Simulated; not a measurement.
## Epitaxial strain in InAs: moduli and critical thickness

The calculation used DFT PBEsol, scalar-relativistic, plane waves, PAW. Run with 420 eV cutoff, 12×12×8 k-mesh, Gaussian smearing of 0.10 eV, no spin polarisation.

The relaxed crystal:

```
CELL_PARAMETERS angstrom
4.29456 0.00000 0.00000
-2.14728 3.71920 0.00000
0.00000 0.00000 7.05771
ATOMIC_POSITIONS crystal
In 0.66667 0.33333 0.50055
In 0.33333 0.66667 0.00055
As 0.66667 0.33333 0.87495
As 0.33333 0.66667 0.37495
```

The a-b plane is strained alike in both directions, as on a substrate, while c and the atoms relax within the symmetry that the strain leaves. Stress is positive in compression; energies are free energies at the smearing used, per atom. Filled and empty bands just touch here, as in a zero-gap semiconductor; spin-orbit coupling, left out, could open a gap.

```csv
strain (%),c (Å),σ in plane (GPa),ΔE (meV/atom)
-4.5,7.2500,6.02,45.18
-3.0,7.1824,3.86,19.61
-1.5,7.1180,1.85,4.78
+0.0,7.0577,-0.01,0.00
+1.5,6.9995,-1.68,4.52
+3.0,6.9433,-3.17,17.52
+4.5,6.8875,-4.45,38.03
```

Q: Get the biaxial modulus twice, from the stresses and from the energies of the innermost pair.

A: From stress: M = −Δσ/Δε = (1.85 − (-1.68)) / 0.030 = 117 GPa. Two in-plane directions each store σε/2, so the energy density is Mε²: M = (mean ΔE)/(V ε²) = 4.65 meV / (28.182 Å³ × 0.015²) × 0.16022 GPa Å³/meV = 118 GPa. The two agree.

Q: How well does Mε², with M from the stresses, predict the outermost points?

A: 41.8 meV predicted against 45.2 computed at -4.5 %; 41.8 meV predicted against 38.0 computed at +4.5 %. Compression costs more than stretching, the usual sign of bonds that stiffen as they shorten.

Q: How does c respond, and up to what thickness can a film with 1 % or 2 % misfit stay coherent on a thick substrate?

A: c answers with ε_c = −0.56 ε. In an isotropic solid that ratio is 2ν/(1 − ν), so ν = r/(2 + r) = 0.22. A film of thickness h stores Mε²h per area, 11.7 mJ/m² per nm at 1 %. The Matthews–Blakeslee balance for pure edge misfit dislocations, h = b/(8πf(1 + ν)) × (ln(h/b) + 1), with b taken as the in-plane vector a = 4.29 Å, solved by iteration, gives 4.8 nm at f = 1 % and 1.6 nm at 2 %. This is an isotropic estimate in which the moduli cancel; the real Burgers vector, glide system, anisotropy and slow kinetics can shift it by a factor of a few, mostly upward.

This wurtzite form isn't the usual stable structure of the compound.

Wall time of the runs with 4 atoms in the input, where recorded: PBEsol single point, 31 s; PBEsol cell relaxation (6 runs), 2.5 to 3.4 min each. They ran on one thread of Arm Neoverse V1. Launch command: `dft run input.yaml --threads 1 --pin off --max-ram 2560MiB --backend cpu --events-out ev --progress --plain --runs-dir out`. The times give a sense of scale, and aren't a controlled comparison. The hosts were shared, so the times are rough. The program was a development build.
